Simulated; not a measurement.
## YN: equation of state with LDA

Crystal: YN.

```
Y N
1.0
     0.00000    2.50187    2.50187
     2.50187    0.00000    2.50187
     2.50187    2.50187    0.00000
Y N
1 1
Direct
  0.00000 0.00000 0.00000
  0.50000 0.50000 0.50000
```

The cell isn't the ideal one: volume scaled by 1.08.

| Quantity | Value |
| --- | --- |
| Program | unnamed code |
| Task | equation of state |
| Functional | LDA |
| Potentials or basis | PseudoDojo standard |
| Cutoff | 1143 eV |
| Density cutoff | 4572 eV |
| k mesh | 9 × 9 × 9 |
| Occupations | methfessel-paxton, width 0.01 eV |
| Spin | no spin polarisation |

The equilibrium volume is 14.00 Å³/atom (rough: see the caveat). The bulk modulus is 184 GPa (rough).

Energy against volume, from the lowest point:
| volume (Å³/atom) | energy (meV/atom) |
| --- | --- |
| 14.720 | 0.00 |
| 15.034 | 19.01 |
| 15.347 | 43.48 |
| 15.660 | 72.78 |
| 15.973 | 106.39 |
| 16.286 | 143.82 |
| 16.600 | 184.63 |

All runs of the series together: 22 s on 1 thread of Arm Neoverse V1, on a shared host.

Caveat: the minimum lies near or beyond the end of the volumes run.
